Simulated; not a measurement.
## HfPt: how the free axis answers a strain

HfPt, Pm-3m, a = 3.335 Å. The structure is a COD entry; whether it is the stable form wasn't checked. The program: PBE, PAW, 420 eV, Γ-centred 12×12×12 mesh on 2 atoms, Gaussian smearing 0.10 eV; no spin polarisation. Series: biaxial strain in the a-b plane, c and atoms relaxed; x is the strain in per cent. y is the change of c in per cent of 3.335 Å.

```
x (%) y (%)
 -4.5      ?
 -3.0   5.18
 -1.5   2.71
  0.0   0.00
  1.5  -2.45
  3.0  -4.60
  4.5  -7.94
```

Fit y = c1 x + c2 x² to the other rows, say what c1 measures, and predict the missing y.

Least squares on the rows shown. y = −1.704 x + 0.0005678 x². With no stress along c, c1 = −2C12/C11 = -1.704. At −2 the volume would not change at all; a value this near to it means that the crystal resists a change of volume much more than one of shape. With a term in x³ added, the coefficient of x becomes -1.549, 9 % less, which shows how far this figure hangs on the form. At x = -4.5 the fit asked for gives 7.68 %. The run gave 7.71 %, so the fit is 0.03 % too low, within the rms miss on the fitted rows (0.27 %).

Spin–orbit coupling is left out, which can shift energies with elements as heavy as these.

Wall time of the runs with 2 atoms in the input, where recorded: PBE single point, 5.6 s; PBE cell relaxation (6 runs), 39 to 74 s each. They ran on one thread (processor not recorded). Each time covers all that its run computed. The program was a development build.
